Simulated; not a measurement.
Bulk crystal (MoSe₂) after relaxation:

```xyz
3
Lattice="1.6360 0.9446 6.5652 -1.6360 0.9446 6.5652 0.0000 -1.8891 6.5652" Properties=species:S:1:pos:R:3 pbc="T T T"
Mo    0.0000    0.0000   13.1337
Se    0.0000    0.0000    4.9050
Se    0.0000    0.0000    8.2308
```

Miller indices refer to the conventional cell of R3m (No. 160), a = 3.272 Å, b = 3.272 Å, c = 19.696 Å, α = 90.00°, β = 90.00°, γ = 120.00°. The bulk's gap is 0.91 eV.

The (101) slab of 12 planes, 10.7 Å thick with 15 Å of vacuum as cut; outer planes Se (top) and Se (bottom).

All numbers below come from an electronic-structure code, DFT PBEsol, scalar-relativistic, plane waves, PAW. Plane waves to 420 eV, a k mesh through Γ of 8×4×1 on the computed 12-atom cell and Gaussian smearing (0.05 eV); no spin polarisation. A dipole correction removes the field between periodic images along c.

This cut of an insulator is polar or leaves open shells, so the slab is metallic here; real surfaces compensate by reconstruction or adsorbates.

With the atoms at the bulk's places:

* Surface energy (mean of both faces): 2.06 J/m²
* Gap of the slab on the mesh: none (metal or semimetal)
* Work function: 4.74 eV (top), 5.54 eV (bottom)
* Dipole of the slab along +c, per cell: 0.10 e·Å

Task: What changes when all atoms relax within this surface cell and its symmetry?

Result: The energy falls by 0.667 J/m² a face, and the largest move is 1.55 Å.

For the relaxed slab, the surface energy (mean of both faces) is 1.39 J/m². The gap of the slab on the mesh is none (metal or semimetal), the work function is 4.96 eV (top), 5.08 eV (bottom) and the dipole of the slab along +c, per cell is 0.01 e·Å.

```csv
plane (bottom to top),atoms,"spacing to next, bulk (Å)",relaxed (Å),change (%)
1,Se,1.633,2.263,+38.6
2,Mo,0.698,0.545,-22.0
3,Se,0.474,0.513,+8.4
4,Se,1.633,1.654,+1.3
5,Mo,0.698,0.680,-2.6
6,Se,0.474,0.507,+7.0
7,Se,1.633,1.619,-0.9
8,Mo,0.698,0.670,-4.0
9,Se,0.474,0.553,+16.7
10,Se,1.633,1.361,-16.7
11,Mo,0.698,1.481,+112.1
12,Se,,,
```

The reference crystal is a form of MoSe2, which isn't its usual structure.

Wall times, where recorded: PBEsol single point (2 runs, 3 to 12 atoms), 27 to 36 s each on 1 to 2 threads; PBEsol cell relaxation (3 atoms), 2 min on one thread; PBEsol relaxation (12 atoms), 5.5 min on 2 threads. They ran on AMD EPYC 9R45 (Zen 5) or Intel Xeon Platinum 8259CL (Skylake/Cascade Lake). Launch command of the longest: `dft run input.yaml --threads 2 --pin off --max-ram 5120MiB --backend cpu --events-out ev --progress --plain --runs-dir out`. Each time covers all that its run computed. The hosts were shared, so the times are rough. The program was a development build.
